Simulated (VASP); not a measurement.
# InAs (Imm2) in VASP: a series of runs

Runs on InAs. Level: PBEsol. Tasks: relaxation of cell and atoms.

Everything below comes from runs of VASP 6.6.1. Logs are shortened: lines on timing, memory, paths and dates and some standing lists are left out, and cuts for length are marked.

### Step 1. The crystal as given

Symmetry: Imm2, No. 44, orthorhombic system. The conventional cell has a = 4.287 Å, b = 4.324 Å, c = 6.115 Å, α = 90.00°, β = 90.00°, γ = 90.00°. In (site symmetry mm2) has 4 As at 2.63 to 2.65 Å as nearest neighbours. As (site symmetry mm2) has 4 In at 2.63 to 2.65 Å as nearest neighbours.

### Step 2. Relaxation of cell and atoms, PBEsol

INCAR reads:

```
SYSTEM = InAs
PREC = Accurate
ENCUT = 600
EDIFF = 1E-6
ISMEAR = 0
SIGMA = 0.03
LREAL = .FALSE.
LASPH = .TRUE.
NELM = 80
ALGO = Normal
ISIF = 3
LWAVE = .FALSE.
LCHARG = .FALSE.
GGA = PS
IBRION = 2
NSW = 90
EDIFFG = -0.01
LATTICE_CONSTRAINTS = .FALSE. .FALSE. .TRUE.
```

KPOINTS reads:

```
regular mesh
0
G
  16 16 16
  0 0 0
```

POSCAR reads:

```
InAs
1.0
    4.3238137200      0.0000000000      0.0000000000
    0.0000000000      6.1147960000      0.0000000000
    2.1619068600     -3.0573980000      2.1433699000
In As
1 1
Direct
    0.0000000000      0.0000000000      0.0000000000
    0.5000000000      0.2500000000      0.0000000000
```

Potentials or basis: VASP PAW PBE potentials, release 64 (In_d, As).

On the command line:

```console
cat potpaw_PBE.64/In_d/POTCAR potpaw_PBE.64/As/POTCAR > POTCAR
mpirun -np 1 vasp_std > vasp.out
```

OUTCAR:

```text
SYSTEM = InAs
   PREC = Accurate
   ENCUT = 600
   EDIFF = 1E-6
   ISMEAR = 0
   LREAL = .FALSE.
   LASPH = .TRUE.
   NELM = 80
   ISIF = 3
   GGA = PS
   IBRION = 2
   NSW = 90
   EDIFFG = -0.01

 ion  position               nearest neighbor table
   1  0.000  0.000  0.000-   2 2.63   2 2.63   2 2.65   2 2.65
   2  0.500  0.250  0.000-   1 2.63   1 2.63   1 2.65   1 2.65

  LATTYP: Found a body centered orthorhombic cell.
 ALAT       =     4.2867398000
 B/A-ratio  =     1.0086485119
 C/A-ratio  =     1.4264444042

  Lattice vectors:

 A1 = (   2.1619068600,   3.0573980000,  -2.1433699000)
 A2 = (  -2.1619068600,   3.0573980000,   2.1433699000)
 A3 = (   2.1619068600,  -3.0573980000,   2.1433699000)

Analysis of symmetry for initial positions (statically):
=====================================================================
 Subroutine PRICEL returns:
 Original cell was already a primitive cell.

 Routine SETGRP: Setting up the symmetry group for a
 body centered orthorhombic supercell.

 Subroutine GETGRP returns: Found  4 space group operations
 (whereof  4 operations were pure point group operations)
 out of a pool of  8 trial point group operations.

The static configuration has the point symmetry C_2v.

Analysis of symmetry for dynamics (positions and initial velocities):
=====================================================================
 Subroutine PRICEL returns:
 Original cell was already a primitive cell.

 Routine SETGRP: Setting up the symmetry group for a
 body centered orthorhombic supercell.

 Subroutine GETGRP returns: Found  4 space group operations
 (whereof  4 operations were pure point group operations)
 out of a pool of  8 trial point group operations.

The dynamic configuration has the point symmetry C_2v.

 Subroutine INISYM returns: Found  4 space group operations
 (whereof  4 operations are pure point group operations),
 and found     1 'primitive' translations

----------------------------------------------------------------------------------------

                                     Primitive cell

  volume of cell :      56.6691

  direct lattice vectors                    reciprocal lattice vectors
     4.323813720  0.000000000  0.000000000     0.231277309  0.000000000 -0.233277513
     0.000000000  6.114796000  0.000000000     0.000000000  0.163537753  0.233277513
     2.161906860 -3.057398000  2.143369900     0.000000000  0.000000000  0.466555026

  length of vectors
     4.323813720  6.114796000  4.314575104     0.328492910  0.284891198  0.466555026

  position of ions in fractional coordinates (direct lattice)
     0.000000000  0.000000000  0.000000000
     0.500000000  0.250000000  0.000000000

  ion indices of the primitive-cell ions
   primitive index   ion index
                 1           1
                 2           2

----------------------------------------------------------------------------------------

 KPOINTS: regular mesh

Automatic generation of k-mesh.
 Grid dimensions read from file:
 generate k-points for:   16   16   16

 Generating k-lattice:

  Cartesian coordinates                     Fractional coordinates (reciprocal lattice)
     0.014454832  0.000000000 -0.014579845     0.062500000  0.000000000  0.000000000
     0.000000000  0.010221110  0.014579845     0.000000000  0.062500000  0.000000000
     0.000000000  0.000000000  0.029159689     0.000000000  0.000000000  0.062500000

  Length of vectors
     0.020530807  0.017805700  0.029159689

  Shift w.r.t. Gamma in fractional coordinates (k-lattice)
     0.000000000  0.000000000  0.000000000

 Subroutine IBZKPT returns following result:
 ===========================================

 Found    621 irreducible k-points:

 Following reciprocal coordinates:
            Coordinates               Weight
  0.000000  0.000000  0.000000      1.000000
  0.062500  0.000000  0.000000      4.000000
  0.125000  0.000000  0.000000      4.000000
  0.187500  0.000000  0.000000      4.000000
  0.250000  0.000000  0.000000      4.000000
  0.312500  0.000000  0.000000      4.000000
[... 16 lines left out ...]
 -0.187500  0.062500  0.000000      8.000000
 -0.125000  0.062500  0.000000      8.000000
 [... further k-points ...]
   k-points           NKPTS =    621   k-points in BZ     NKDIM =    621   number of bands    NBANDS=     13
   number of dos      NEDOS =    301   number of ions     NIONS =      2
   total plane-waves  NPLWV =  64800
   dimension x,y,z NGX =    36 NGY =   50 NGZ =   36
   dimension x,y,z NGXF=    72 NGYF=  100 NGZF=   72
   ions per type =               1   1
   NGX,Y,Z   is equivalent  to a cutoff of  13.84, 13.59, 13.87 a.u.
   NGXF,Y,Z  is equivalent  to a cutoff of  27.68, 27.19, 27.74 a.u.
 SYSTEM =  InAs
   PREC   = accura    normal or accurate (medium, high low for compatibility)
   ISTART =      0    job   : 0-new  1-cont  2-samecut
   ICHARG =      2    charge: 1-file 2-atom 10-const
   ISPIN  =      1    spin polarized calculation?
   LNONCOLLINEAR =      F non collinear calculations
   LSORBIT =      F    spin-orbit coupling
   LASPH  =      T    aspherical Exc in radial PAW
   ENCUT  =  600.0 eV  44.10 Ry    6.64 a.u.   8.64 12.21  8.62*2*pi/ulx,y,z
   NELM   =     80;   NELMIN=  2; NELMDL= -5     # of ELM steps
   EDIFF  = 0.1E-05   stopping-criterion for ELM
   LREAL  =      F    real-space projection
   EDIFFG = -.1E-01   stopping-criterion for IOM
   NSW    =     90    number of steps for IOM
   IBRION =      2    ionic relax: 0-MD 1-quasi-New 2-CG
   NFREE  =      1    steps in history (QN), initial steepest desc. (CG)
   ISIF   =      3    stress and relaxation
   ISYM   =      2    0-nonsym 1-usesym 2-fastsym
   POTIM  = 0.5000    time-step for ionic-motion
   TEBEG  =    0.0;   TEEND  =   0.0 temperature during run
   PSTRESS=    0.0 pullay stress
   NELECT =      18.0000    total number of electrons
   NUPDOWN=      -1.0000    fix difference up-down
   EMIN   =  10.00;   EMAX   =-10.00  energy-range for DOS
   EFERMI =   0.00;   METHOD = LEGACY
   ISMEAR =     0;   SIGMA  =   0.03  broadening in eV -4-tet -1-fermi 0-gaus
   EFERMI_NEDOS =   21; number of points for ismear=-14 and -15
   IALGO  =     38    algorithm
   IMIX   =      4    mixing-type and parameters
     AMIX     =   0.40;   BMIX     =  1.00
     AMIX_MAG =   1.60;   BMIX_MAG =  1.00
  volume/ion in A,a.u.               =      28.33       191.21
  Fermi-wavevector in a.u.,A,eV,Ry     =   1.116993  2.110810 16.975615  1.247673
  Thomas-Fermi vector in A             =   2.253611
   LORBIT       =      0    0 simple, 1 ext, 2 COOP (PROOUT), +10 PAW based schemes
   GGA     = PS    functional components
   LHFCALC =     F    Hartree Fock is set to
   AEXX    =    0.0000 exact exchange contribution
   IVDW    =     0    specifies the selected vdW correction
   LEPSILON=     F    determine dielectric tensor
   LRPA    =     F    only Hartree local field effects (RPA)
 conjugate gradient relaxation of ions
 non-spin polarized calculation
 Gauss-broadening in eV      SIGMA  =   0.03
  energy-cutoff  :      600.00
  volume of cell :       56.67
 maximum number of plane-waves:      1910
   NGX = 17   NGY = 25   NGZ = 17

--------------------------------------- Ionic step        1  -------------------------------------------

 number of electron      17.9999999 magnetization

 Free energy of the ion-electron system (eV)
  ---------------------------------------------------
  ext. energy  EPLUGINS =         0.00000000
  ---------------------------------------------------
  free energy    TOTEN  =        -8.49035310 eV

  energy without entropy =       -8.49034165  energy(sigma->0) =       -8.49034737

------------------------ aborting loop because EDIFF is reached ----------------------------------------

  FORCE on cell =-STRESS in cart. coord.  units (eV):
  Direction    XX          YY          ZZ          XY          YZ          ZX
  --------------------------------------------------------------------------------------
  -------------------------------------------------------------------------------------
  Total       -0.2154321     -0.0960357      0.1295722      0.0000000      0.0000000      0.0000000
  in kB       -6.0908093     -2.7151703      3.6633323      0.0000000      0.0000000      0.0000000
  external PRESSURE =      -1.7142157 kB  Pullay stress =       0.0000000 kB

 VOLUME and BASIS-vectors are now :
 -----------------------------------------------------------------------------
  energy-cutoff  :      600.00
  volume of cell :       56.67
      direct lattice vectors                 reciprocal lattice vectors
     4.323813720  0.000000000  0.000000000     0.231277309  0.000000000 -0.233277513
     0.000000000  6.114796000  0.000000000     0.000000000  0.163537753  0.233277513
     2.161906860 -3.057398000  2.143369900     0.000000000  0.000000000  0.466555026
[... 145 lines left out ...]
 POSITION                                       TOTAL-FORCE (eV/Angst)
 -----------------------------------------------------------------------------------
      0.00000      0.00124      0.00000         0.000000      0.036580      0.000000
      2.16191      1.52745      0.00000         0.000000     -0.036580      0.000000
 -----------------------------------------------------------------------------------
    total drift:                                0.000000      0.001034      0.000002

  FREE ENERGIE OF THE ION-ELECTRON SYSTEM (eV)
  ---------------------------------------------------
  free  energy   TOTEN  =        -8.4905962975 eV

  energy  without entropy=       -8.4905849667  energy(sigma->0) =       -8.49059063

--------------------------------------- Ionic step        6  -------------------------------------------

 number of electron      18.0000000 magnetization

 Free energy of the ion-electron system (eV)
  ---------------------------------------------------
  ext. energy  EPLUGINS =         0.00000000
  ---------------------------------------------------
  free energy    TOTEN  =        -8.49068002 eV

  energy without entropy =       -8.49066888  energy(sigma->0) =       -8.49067445

 E-fermi :   4.1148     XC(G=0):  -9.1657

 val. band max:        4.0905312957   @ k =   0.0000   0.0000   0.0000
 cond. band min:       4.1226475072   @ k =   0.0000   0.0000   0.0000
 fundamental gap:      0.0321162115
 Fermi energy:         4.1147975243

 k-point     1 :       0.0000    0.0000    0.0000
  band No.  band energies     occupation
      1     -10.1778      2.00000
      2     -10.1772      2.00000
      3     -10.1764      2.00000
      4     -10.0604      2.00000
      5     -10.0600      2.00000
      6      -7.6161      2.00000
      7       3.6794      2.00000
      8       4.0879      1.79592
      9       4.0905      1.74734
     10       4.1226      0.71134
     11       7.9114      0.00000
     12       7.9495      0.00000
     13       7.9745      0.00000

 k-point     2 :       0.0625    0.0000    0.0000
  band No.  band energies     occupation
      1     -10.1849      2.00000
      2     -10.1751      2.00000
      3     -10.1740      2.00000
      4     -10.0613      2.00000
      5     -10.0593      2.00000
      6      -7.5636      2.00000
      7       2.9543      2.00000
      8       3.9417      2.00000
      9       3.9558      2.00000
     10       4.8316      0.00000
     11       7.7235      0.00000
[... 339 lines left out ...]
 k-point    24 :      -0.1250    0.0625    0.0000
  band No.  band energies     occupation
      1     -10.2230      2.00000
      2     -10.1616      2.00000
      3     -10.1606      2.00000
      4     -10.0665      2.00000
      5     -10.0555      2.00000
      6      -7.2724      2.00000
      7       1.5056      2.00000
      8       3.3689      2.00000
      9       3.3804      2.00000
     10       6.0114      0.00000
     11       7.1245      0.00000
     12       8.9902      0.00000
     13       9.0300      0.00000

 [... further k-points ...]

------------------------ aborting loop because EDIFF is reached ----------------------------------------

  FORCE on cell =-STRESS in cart. coord.  units (eV):
  Direction    XX          YY          ZZ          XY          YZ          ZX
  --------------------------------------------------------------------------------------
  -------------------------------------------------------------------------------------
  Total       -0.1833936     -0.1343761     -0.0096831      0.0000000      0.0000000      0.0000000
  in kB       -5.1721812     -3.7897606     -0.2730890      0.0000000      0.0000000      0.0000000
  external PRESSURE =      -3.0783436 kB  Pullay stress =       0.0000000 kB

 VOLUME and BASIS-vectors are now :
 -----------------------------------------------------------------------------
  energy-cutoff  :      600.00
  volume of cell :       56.81
      direct lattice vectors                 reciprocal lattice vectors
     4.323813720  0.000000000  0.000000000     0.231277309  0.000000000 -0.232700886
     0.000000000  6.114796000  0.000000000     0.000000000  0.163537753  0.232700886
     2.161906860 -3.057398000  2.148681120     0.000000000  0.000000000  0.465401772

 POSITION                                       TOTAL-FORCE (eV/Angst)
 -----------------------------------------------------------------------------------
      0.00000      0.00244      0.00000         0.000000      0.009699      0.000000
      2.16191      1.52626      0.00000         0.000000     -0.009699      0.000000
 -----------------------------------------------------------------------------------
    total drift:                                0.000000     -0.000465      0.000003

  FREE ENERGIE OF THE ION-ELECTRON SYSTEM (eV)
  ---------------------------------------------------
  free  energy   TOTEN  =        -8.4906800215 eV

  energy  without entropy=       -8.4906688849  energy(sigma->0) =       -8.49067445

 reached required accuracy - stopping structural energy minimisation
```

It took 29 min on 1 thread of Intel Xeon Platinum 8175M at 2.50GHz (Skylake/Cascade Lake), shared host; peak memory 0.78 GiB.

What came out:

| Property | Result |
| --- | --- |
| Free energy | -8.4907 eV |
| Relaxed volume | 28.40 Å³/atom |
| Relaxed cell | a = 4.324 Å, b = 6.115 Å, c = 4.317 Å, α = 135.09°, β = 59.95°, γ = 90.00° |
| Space group after relaxing (to 0.05 Å) | F-43m (No. 216) |
| Energy gained by relaxing | 0.2 meV/atom |
| Ionic steps | 6 |
| Pressure after relaxing | -0.3 GPa |
| Largest force after relaxing | 0.010 eV/Å |
| Band gap on the k mesh | 0.03 eV, direct |

Forces on the atoms (eV/Å):
```
In   0.000  0.010  0.000
As   0.000 -0.010  0.000
```

Step by step:
```csv
step,energy change (eV),largest force (eV/Å),pressure (GPa),volume (Å³)
1,0.0000,0.0637,-0.17,56.67
2,-0.0003,0.0042,-0.34,56.85
3,-0.0003,0.0080,-0.32,56.82
4,-0.0003,0.0091,-0.32,56.81
5,-0.0002,0.0366,-0.24,56.74
6,-0.0003,0.0097,-0.31,56.81
```

Final structure:
```
In As
1.0
     4.32381    0.00000    0.00000
     0.00000    6.11480    0.00000
     2.16191   -3.05740    2.14868
In As
1 1
Direct
  0.00000 0.00040 0.00000
  0.50000 0.24960 0.00000
```

Levels at points of the mesh, in eV from the valence-band top:
| k point | band 7 | band 8 | band 9 | band 10 | band 11 | band 12 |
| --- | --- | --- | --- | --- | --- | --- |
| (0.00, 0.00, 0.00) | -0.41 | 0.00 | 0.00 | 0.03 | 3.82 | 3.86 |
| (0.50, 0.00, 0.00) | -5.75 | -2.25 | -2.25 | 1.49 | 1.98 | 8.90 |
| (0.00, 0.50, 0.00) | -5.66 | -0.96 | -0.96 | 0.80 | 4.60 | 4.60 |
| (0.50, 0.50, 0.00) | -5.67 | -0.95 | -0.92 | 0.85 | 4.61 | 4.65 |
| (0.00, 0.00, 0.50) | -5.77 | -2.26 | -2.20 | 1.50 | 2.01 | 8.89 |

Caveat: the PAW data sets were made with another functional, which shifts forces and pressure a little; spin-orbit coupling is left out, which moves the levels of the heavy elements.

### Step 3. Relaxation of cell and atoms, PBEsol

This run uses another cell than the first one, of 28.40 Å³/atom, 1.002 times its volume.

INCAR: that of step 2 with these lines changed.

```diff
@@ -3,3 +3,3 @@
 ENCUT = 600
-EDIFF = 1E-6
+EDIFF = 1E-7
 ISMEAR = 0
@@ -16,3 +16,3 @@
 NSW = 90
-EDIFFG = -0.01
+EDIFFG = -0.005
 LATTICE_CONSTRAINTS = .FALSE. .FALSE. .TRUE.
```

KPOINTS is that of step 2.

POSCAR reads:

```
InAs                                    
1.0
    4.3238137200      0.0000000000      0.0000000000
    0.0000000000      6.1147960000      0.0000000000
    2.1619068600     -3.0573980000      2.1486811200
  In              As            
     1     1
Direct
     0.0000000000000000    0.0003982776454370    0.0000000000000000
     0.5000000000000000    0.2496017223545630    0.0000000000000000
```

Potentials or basis: VASP PAW PBE potentials, release 64 (In_d, As).

On the command line:

```console
cat potpaw_PBE.64/In_d/POTCAR potpaw_PBE.64/As/POTCAR > POTCAR
mpirun -np 1 vasp_std > vasp.out
```

Wall time 16 min (1 thread of Intel Xeon Platinum 8175M at 2.50GHz (Skylake/Cascade Lake), shared host); peak memory 0.77 GiB.

Results (log left out):

```yaml
Free_energy: -8.4907 eV
Relaxed_volume: 28.40 Å³/atom
Relaxed_cell: a = 4.324 Å, b = 6.115 Å, c = 4.317 Å, α = 135.09°, β = 59.95°, γ = 90.00°
Space_group_after_relaxing_to_0.05_Å: F-43m (No. 216)
Energy_gained_by_relaxing: 0.0 meV/atom
Ionic_steps: 2
Pressure_after_relaxing: -0.3 GPa
Largest_force_after_relaxing: 0.005 eV/Å
Band_gap_on_the_k_mesh: 0.03 eV, direct
```

Forces on the atoms (eV/Å):
```
In   0.000  0.005  0.000
As   0.000 -0.005  0.000
```

Stress tensor (GPa, compression positive):
```
-0.50  0.00  0.00
 0.00 -0.37  0.00
 0.00  0.00 -0.02
```

Final structure:
```yaml
crystal:
  lattice:
    - [4.32381, 0.00000, 0.00000]
    - [0.00000, 6.11480, 0.00000]
    - [2.16191, -3.05740, 2.14819]
  atoms:
    - { symbol: In, position: [0.00000, 0.00048, 0.00000] }
    - { symbol: As, position: [0.50000, 0.24952, 0.00000] }
```

Levels at points of the mesh, in eV from the valence-band top:
```csv
k point,band 5,band 6,band 7,band 8,band 9,band 10,band 11,band 12,band 13
"(0.00, 0.00, 0.00)",-14.15,-11.71,-0.41,0.00,0.00,0.03,3.82,3.86,3.88
"(0.50, 0.00, 0.00)",-14.13,-9.79,-5.75,-2.25,-2.25,1.49,1.98,8.90,9.03
"(0.00, 0.50, 0.00)",-14.14,-10.30,-5.66,-0.96,-0.96,0.80,4.60,4.61,6.69
"(0.50, 0.50, 0.00)",-14.14,-10.31,-5.67,-0.96,-0.92,0.85,4.62,4.65,6.70
"(0.00, 0.00, 0.50)",-14.13,-9.79,-5.77,-2.26,-2.20,1.50,2.01,8.90,9.04
```

Caveat: the PAW data sets were made with another functional, which shifts forces and pressure a little; spin-orbit coupling is left out, which moves the levels of the heavy elements. A k mesh can miss the band edges.
